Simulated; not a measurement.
A 7-atom cell of Al2CdS4 (I-4) from a materials database, relaxed with r2SCAN in a plane-wave code: space group I-4 (No. 82), tetragonal; conventional cell a = 5.596 Å, c = 10.169 Å, 22.75 Å³ an atom. Al has 4 S at 2.26 Å; Cd has 4 S at 2.55 Å; S has 2 Al at 2.26 Å and 1 Cd at 2.55 Å. The primitive cell holds 7 atoms in 159.22 Å³. No spin polarisation and no zero-point or thermal motion.

Computed values: HSE06 (4×4×4) gives a least gap of 3.94 eV and a least direct gap of 4.00 eV. PBEsol's static dielectric constant, on its own cell and averaged over directions, is 8.2.

(1) What is the density?

(2) At what wavelength does absorption set in by HSE06, excitons left aside?

(3) As a gate dielectric 3 nm thick, what equivalent oxide thickness and capacitance would it have, with 3.9 for amorphous SiO₂?

Answers

(1) The cell holds 2 Al, 1 Cd, 4 S: M = 2×26.982 + 1×112.414 + 4×32.060 = 294.62 u in V = 159.22 Å³. ρ = 1.66054 × M/V = 1.66054 × 294.62/159.22 = 3.073 g/cm³, for the static r2SCAN lattice.

(2) λ = 1239.84 eV nm/E: 315 nm for the least gap, where it needs phonons and is weak, and 310 nm for direct transitions. That lies in the ultraviolet, so by this gap the crystal is transparent to visible light.

(3) EOT = t × 3.9/κ = 3 × 3.9/8.2 = 1.43 nm; C/A = ε₀κ/t = 8.854 × 8.2/3 = 24.2 fF/µm². This takes the ideal crystal's mean κ, without interface layers.

The runs are scalar-relativistic, without spin-orbit coupling.

The meshes of the hybrids are coarse, so their gaps aren't converged to the digits shown.

Time and hardware: 7 timed runs behind this took 12 s to 9.7 min of wall time each (median 37 s), on 2 threads of AMD EPYC 7R13 (Zen 3), plus one NVIDIA H100 GPU for one of the runs. Among them: PBE band structure (7 atoms), 20 s on 2 threads; PBEsol phonon run, 9.7 min on 2 threads. The times give a sense of scale, and aren't a controlled comparison. The hosts were shared, so the times are rough. The program was a development build.
